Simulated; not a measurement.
The system is YSi.

```
Y Si
1.0
     2.14330   -5.28377    0.00000
     2.14330    5.28377    0.00000
     0.00000    0.00000    3.83365
Y Si
2 2
Direct
  0.85937 0.14063 0.25000
  0.14063 0.85937 0.75000
  0.57552 0.42448 0.25000
  0.42448 0.57552 0.75000
```

The cell is a database's computed one.

Base run:

| Item | Value |
| --- | --- |
| Program | unnamed code |
| Functional | r2SCAN |
| Potentials or basis | built-in PAW |
| Cutoff | 500 eV |
| Density cutoff | 2000 eV |
| k mesh | 7 × 7 × 7 |
| Occupations | fermi-dirac, width 0.05 eV |
| Spin | no spin polarisation |
| Hubbard terms | Y d U = 6.2 eV |

Its results: band gap on the k mesh none (metal or under the smearing width); pressure 8.7 GPa; largest force 0.353 eV/Å.

**Question.** The run is repeated on the same cell with these changes: functional from r2SCAN to PBEsol; cutoff from 500 eV to 420 eV; density cutoff from 2000 eV to 1680 eV. What comes out?

**Answer.** Band gap on the k mesh none (metal or under the smearing width); pressure 5.9 GPa; largest force 0.270 eV/Å.

Caveats: U without spin polarisation on a metal has little footing; the PAW data sets come from PBE, with cores solved anew for the run's functional, which leaves a small shift of forces and pressure; the U is typed as a test and isn't derived for this compound.

Not every run made on this cell is shown here.

Wall time of the runs with 4 atoms in the input: PBEsol+U band structure, 24 s on 2 threads of Intel Xeon at 2.5 GHz (Skylake/Cascade Lake); r2SCAN+U band structure, 40 s on 2 threads of Arm Neoverse N1. Each time covers all that its run computed. The hosts were shared with other jobs. The program was a development build.
